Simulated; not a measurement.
# Structures of Te$_{3}$As$_{2}$: which is lowest?

Plane-wave DFT with scalar-relativistic PAW potentials, cutoff 420 eV, Γ-centred meshes chosen by cell and gap, Gaussian smearing with energies taken to zero width. Every cell was relaxed (cell and atoms) in a run of its own, within the symmetry of its start. Functional: PBE.

Relaxed structures (starts from databases or built by putting these elements on another compound's sites):
A. C2/m, 10 atoms in the computed cell, a = 15.003 Å, b = 4.070 Å, c = 10.146 Å, β = 95.8°; sites (symmetry × multiplicity) Te m × 4 + m × 4 + m × 4, As m × 4 + m × 4; start: database
B. Pn-3m, 10 atoms in the computed cell, a = 6.903 Å; sites (symmetry × multiplicity) Te -42.m × 6, As .-3m × 4; start: built

**Question.** Rank them by energy. Could pressure change the order?

**Answer.**
| structure | group | E − E(lowest) (meV/atom) | V (Å³/atom) | gap on mesh (eV) |
| --- | --- | --- | --- | --- |
| A | C2/m | 0.0 | 30.82 | 0.47 |
| B | Pn-3m | 318 | 32.89 | 0.00 |

A is lowest, 318 meV/atom under B. The lowest is also the densest of these, so pressure wouldn't bring one of the others in at first order. Other structures may lie lower than all of these, and vibrations aren't counted.

Spin-orbit coupling is left out, which matters for the bands of heavy elements.

Time and hardware: of two timed runs behind this (PBE cell relaxation; inputs of 10 atoms), the shorter took 45 s of wall time and the longer 1.7 min, on 1 to 4 threads of Arm Neoverse V2 or Intel Xeon 6975P-C (Granite Rapids). The hosts were shared, and the program was a development build.
